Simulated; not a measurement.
**HgPd: enthalpy under pressure, worked through**

These are results of an electronic-structure code, DFT PBE, scalar-relativistic, plane waves, PAW, not measurements. Settings: 420 eV cutoff, 14×14×12 k-mesh, Gaussian smearing of 0.10 eV, no spin polarisation.

The relaxed crystal:

```yaml
crystal:
  lattice:
    - [3.07041, 0.00000, 0.00000]
    - [0.00000, 3.07041, 0.00000]
    - [0.00000, 0.00000, 3.81689]
  atoms:
    - { symbol: Hg, position: [0.00000, 0.00000, 0.00000] }
    - { symbol: Pd, position: [0.50000, 0.50000, 0.50000] }
```

Cell and atoms were relaxed at each target pressure within the start's symmetry (P4/mmm), at zero temperature; other phases can be more stable under pressure. H = E + PV with P the target; E is the free energy at the smearing used, whose derivative the pressure is, per atom and counted from zero pressure.

Spin–orbit coupling is left out, which can shift energies with elements as heavy as these.

```tsv
P (GPa)	V (Å³/atom)	E − E0 (meV)	H − H0 (meV)
0	17.992	0.0	0.0
3	17.564	3.9	332.8
8	16.973	23.8	871.3
15	16.319	70.1	1598.0
30	15.301	209.9	3074.9
60	13.985	569.1	5806.5
```

**Question.** Thermodynamics gives dH/dP = V along a relaxed path. Integrate V over P by the trapezoid rule and compare with the computed enthalpies.

**Answer.** With 1 eV/Å³ = 160.22 GPa, each step adds the mean volume times ΔP / 160.22:
| P (GPa) | ∫V dP (meV) | H − H0 (meV) | difference (meV) |
| --- | --- | --- | --- |
| 3 | 332.9 | 332.8 | 0.1 |
| 8 | 871.8 | 871.3 | 0.5 |
| 15 | 1599.1 | 1598.0 | 1.1 |
| 30 | 3079.3 | 3074.9 | 4.4 |
| 60 | 5821.2 | 5806.5 | 14.7 |

V(P) curves upward, so the trapezoid rule runs high; integrating a smooth curve through the same points puts that excess at about 13.9 meV at 60 GPa, against the 14.7 meV found.

**Question.** At 60 GPa, how much of the enthalpy change is stored energy and how much is the PV term?

**Answer.** E rises by 569 meV/atom and PV is 60 × 13.985 / 160.22 = 5237 meV/atom, so PV makes 90 % of ΔH. So between rival structures at high pressure a small difference in volume can outweigh the difference in energy: 1 % of this volume is worth 52.4 meV/atom at this pressure.

**Question.** What bulk modulus do the lowest pressures give?

**Answer.** From the pressures that the runs reached, -3.01 GPa (18.509 Å³) and 2.99 GPa (17.564 Å³), B = −ΔP/Δln V = 6.00 / 0.0524 = 115 GPa, a mean over that range.

Run times: 7 of the runs behind this (inputs of 2 atoms) took 20 to 47 s of wall time each (median 32 s), on one thread (processor not recorded). Among them: PBE cell relaxation, 47 s. The program was a development build.
